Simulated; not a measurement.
# SbPt: the cost of one run

Program: an electronic-structure code. Level of theory: DFT PBE, scalar-relativistic, plane waves, PAW. These are calculated values, not measurements.

56 further runs of the same task are left out: 56 set aside as unsound or not needed.

### Step 1. The structure to begin with

The structure is hexagonal, space group P6_3/mmc (No. 194). The conventional cell has a = 4.228 Å, b = 4.228 Å, c = 5.547 Å, α = 90.00°, β = 90.00°, γ = 120.00°. Around Sb (site symmetry -6m2) lie 6 Pt at 2.81 Å. Pt (site symmetry -3m) has 2 Pt at 2.77 Å and 6 Sb at 2.81 Å as nearest neighbours.

Structure file:

```
CELL_PARAMETERS angstrom
4.22753 0.00000 0.00000
-2.11377 3.66115 0.00000
0.00000 0.00000 5.54733
ATOMIC_POSITIONS crystal
Sb 0.33333 0.66667 0.25000
Sb 0.66667 0.33333 0.75000
Pt 0.00000 0.00000 0.00000
Pt 0.00000 0.00000 0.50000
```

It is the result of an earlier relaxation at this level (volume 21.46 Å³/atom; gap on the mesh: none (metal)).

### Step 2. Plan of the line

The energy is mapped over volume and a fixed ferromagnetic moment.

The axes are (1) volume per atom: 9 values from 18.89 to 24.04 Å³; (2) total spin moment of the cell, held fixed: 11 values from 0.0 to 1.0 μB.

Nothing else is relaxed (shape and fractional coordinates fixed). Points are written as (first, second).

### Step 3. Grid point (18.89 Å³, 0.5 μB)

The input, input.yaml:

```yaml
crystal:
  lattice:
    - [4.0511698669, 0.0, 0.0]
    - [-2.0255849335, 3.5084160198, 0.0]
    - [0.0, 0.0, 5.3159075432]
  atoms:
    - { symbol: Sb, position: [0.3333333333, 0.6666666667, 0.25] }
    - { symbol: Sb, position: [0.6666666667, 0.3333333333, 0.75] }
    - { symbol: Pt, position: [0.0, 0.0, 0.0], spin: 0.25 }
    - { symbol: Pt, position: [0.0, 0.0, 0.5], spin: 0.25 }
basis:
  ecutwfc: 420
kpoints:
  mp_grid: { grid: [12, 12, 8] }
hamiltonian:
  xc: pbe
scf:
  occupations: { method: gaussian, width: 0.15 }
  lower_state_search: "off"
output:
  forces: true
  stress: true
  eigenvalues: true
  populations: true
magnetization:
  spin_polarized: true
  initial_magnetization: 0.5
  spin_locking: { lock_magnetization: hard }
```

On the command line:

```
$ dft run input.yaml --threads 4 --pin off --max-ram 8192MiB --backend cpu --events-out ev --progress --plain --runs-dir out
```

**Question.** How long does this run take on 4 threads of Arm Neoverse V2, shared host, and how much memory does it need?

About 7.7 s, with a peak of 0.67 GiB.
